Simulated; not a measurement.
MoSe2:

```
Mo Se
1.0
     1.66007    0.95844    6.85979
    -1.66007    0.95844    6.85979
     0.00000   -1.91688    6.85979
Mo Se
1 2
Direct
  0.66676 0.66676 0.66676
  0.25306 0.25306 0.25306
  0.41384 0.41384 0.41384
```

Measurements of this composition are mostly on another form, of space group No. 194.

Base run:

| Property | Result |
| --- | --- |
| Program | unnamed code |
| Functional | r2SCAN |
| Potentials or basis | all-electron LAPW, scalar-relativistic |
| Cutoff | 263 eV (chosen from the basis error) |
| Basis error allowed | 0.002 eV/atom |
| k mesh | 9 × 9 × 9 |
| Occupations | fermi-dirac, width 0.05 eV |
| Spin | no spin polarisation |

Its results: band gap on the k mesh 1.25 eV, indirect (least direct gap 1.52 eV); pressure 0.0 GPa; largest force 0.022 eV/Å.

The run is repeated on the same cell with these changes: functional from r2SCAN to PBEsol. What comes out?

Band gap on the k mesh 1.17 eV, indirect (least direct gap 1.43 eV); pressure -2.9 GPa; largest force 0.129 eV/Å.

A k mesh can miss the band edges.

Wall-clock times with 3 atoms in the input: r2SCAN band structure, 45 s; PBEsol band structure, 51 s. They ran on 2 threads of Intel Xeon 6975P-C (Granite Rapids). This isn't a like-for-like benchmark. The hosts were shared with other jobs. The program was a development build.
